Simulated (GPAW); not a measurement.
A run of GPAW 26.7.0 is set up as follows.

File run.py:

```python
import spglib
from ase import Atoms
from ase.dft.bandgap import bandgap
from ase.io import read, write
from ase.units import GPa
from gpaw import GPAW, PW

atoms = read('RuN.cif')
cell, positions, numbers = spglib.find_primitive(
    (atoms.cell[:], atoms.get_scaled_positions(), atoms.numbers), symprec=1e-4)
atoms = Atoms(numbers, cell=cell, scaled_positions=positions, pbc=True)

calc = GPAW(mode=PW(650),
            xc='PBE',
            kpts={'size': (8, 8, 8), 'gamma': True},
            occupations={'name': 'fermi-dirac', 'width': 0.05},
            nbands=21,
            maxiter=120,
            txt='gpaw.txt')
atoms.calc = calc
energy = atoms.get_potential_energy()
forces = atoms.get_forces()
stress = atoms.get_stress()
calc.write('gs.gpw')
write('result.traj', atoms)
print(f'Energy: {energy:.6f} eV')
print('Forces (eV/A):')
print(forces.round(4))
print('Stress (GPa):', (stress / GPa).round(3))
print('Fermi level:', round(calc.get_fermi_level(), 4), 'eV')
print(f'Gap: {bandgap(calc)[0]:.4f} eV, direct: {bandgap(calc, direct=True)[0]:.4f} eV')
```

RuN.cif

```cif
data_RuN
_cell_length_a 4.56427400
_cell_length_b 4.56427400
_cell_length_c 4.56427400
_cell_angle_alpha 90.00000000
_cell_angle_beta 90.00000000
_cell_angle_gamma 90.00000000
_space_group_name_H-M_alt 'F-43m'
_space_group_name_Hall 'F -4 2 3'
_space_group_IT_number 216
loop_
_space_group_symop_operation_xyz
'x,y,z'
'y,-x,-z'
'-x,-y,z'
'-y,x,-z'
'x,-y,-z'
'y,x,z'
'-x,y,-z'
'-y,-x,z'
'z,x,y'
'-z,y,-x'
'z,-x,-y'
'-z,-y,x'
'-z,x,-y'
'z,y,x'
'-z,-x,y'
'z,-y,-x'
'y,z,x'
'-x,-z,y'
'-y,z,-x'
'x,-z,-y'
'-y,-z,x'
'x,z,y'
'y,-z,-x'
'-x,z,-y'
'x,y+1/2,z+1/2'
'y,-x+1/2,-z+1/2'
'-x,-y+1/2,z+1/2'
'-y,x+1/2,-z+1/2'
'x,-y+1/2,-z+1/2'
'y,x+1/2,z+1/2'
'-x,y+1/2,-z+1/2'
'-y,-x+1/2,z+1/2'
'z,x+1/2,y+1/2'
'-z,y+1/2,-x+1/2'
'z,-x+1/2,-y+1/2'
'-z,-y+1/2,x+1/2'
'-z,x+1/2,-y+1/2'
'z,y+1/2,x+1/2'
'-z,-x+1/2,y+1/2'
'z,-y+1/2,-x+1/2'
'y,z+1/2,x+1/2'
'-x,-z+1/2,y+1/2'
'-y,z+1/2,-x+1/2'
'x,-z+1/2,-y+1/2'
'-y,-z+1/2,x+1/2'
'x,z+1/2,y+1/2'
'y,-z+1/2,-x+1/2'
'-x,z+1/2,-y+1/2'
'x+1/2,y,z+1/2'
'y+1/2,-x,-z+1/2'
'-x+1/2,-y,z+1/2'
'-y+1/2,x,-z+1/2'
'x+1/2,-y,-z+1/2'
'y+1/2,x,z+1/2'
'-x+1/2,y,-z+1/2'
'-y+1/2,-x,z+1/2'
'z+1/2,x,y+1/2'
'-z+1/2,y,-x+1/2'
'z+1/2,-x,-y+1/2'
'-z+1/2,-y,x+1/2'
'-z+1/2,x,-y+1/2'
'z+1/2,y,x+1/2'
'-z+1/2,-x,y+1/2'
'z+1/2,-y,-x+1/2'
'y+1/2,z,x+1/2'
'-x+1/2,-z,y+1/2'
'-y+1/2,z,-x+1/2'
'x+1/2,-z,-y+1/2'
'-y+1/2,-z,x+1/2'
'x+1/2,z,y+1/2'
'y+1/2,-z,-x+1/2'
'-x+1/2,z,-y+1/2'
'x+1/2,y+1/2,z'
'y+1/2,-x+1/2,-z'
'-x+1/2,-y+1/2,z'
'-y+1/2,x+1/2,-z'
'x+1/2,-y+1/2,-z'
'y+1/2,x+1/2,z'
'-x+1/2,y+1/2,-z'
'-y+1/2,-x+1/2,z'
'z+1/2,x+1/2,y'
'-z+1/2,y+1/2,-x'
'z+1/2,-x+1/2,-y'
'-z+1/2,-y+1/2,x'
'-z+1/2,x+1/2,-y'
'z+1/2,y+1/2,x'
'-z+1/2,-x+1/2,y'
'z+1/2,-y+1/2,-x'
'y+1/2,z+1/2,x'
'-x+1/2,-z+1/2,y'
'-y+1/2,z+1/2,-x'
'x+1/2,-z+1/2,-y'
'-y+1/2,-z+1/2,x'
'x+1/2,z+1/2,y'
'y+1/2,-z+1/2,-x'
'-x+1/2,z+1/2,-y'
loop_
_atom_site_label
_atom_site_type_symbol
_atom_site_symmetry_multiplicity
_atom_site_Wyckoff_symbol
_atom_site_fract_x
_atom_site_fract_y
_atom_site_fract_z
_atom_site_occupancy
Ru1 Ru 4 a 0.0000000000 0.0000000000 0.0000000000 1
N1 N 4 d 0.2500000000 0.2500000000 0.7500000000 1
```

Potentials or basis: GPAW PAW data sets (gpaw-data 1.2.1), pw.

Command:

```sh
$ OMP_NUM_THREADS=1 python run.py
```

**Question.** Predict the band gap on the k mesh.

**Answer.** None (metal or under the smearing width).

**Question.** Predict the pressure.

**Answer.** -6.9 GPa.

Caveat: the cutoff is short for stress and forces, so pressures can be off by a GPa or more.

Timing: the PBE single point behind this (2 atoms in its input) needed 10 s of wall time on one thread of Arm Neoverse V1. The host was shared with other jobs, which can slow a run.
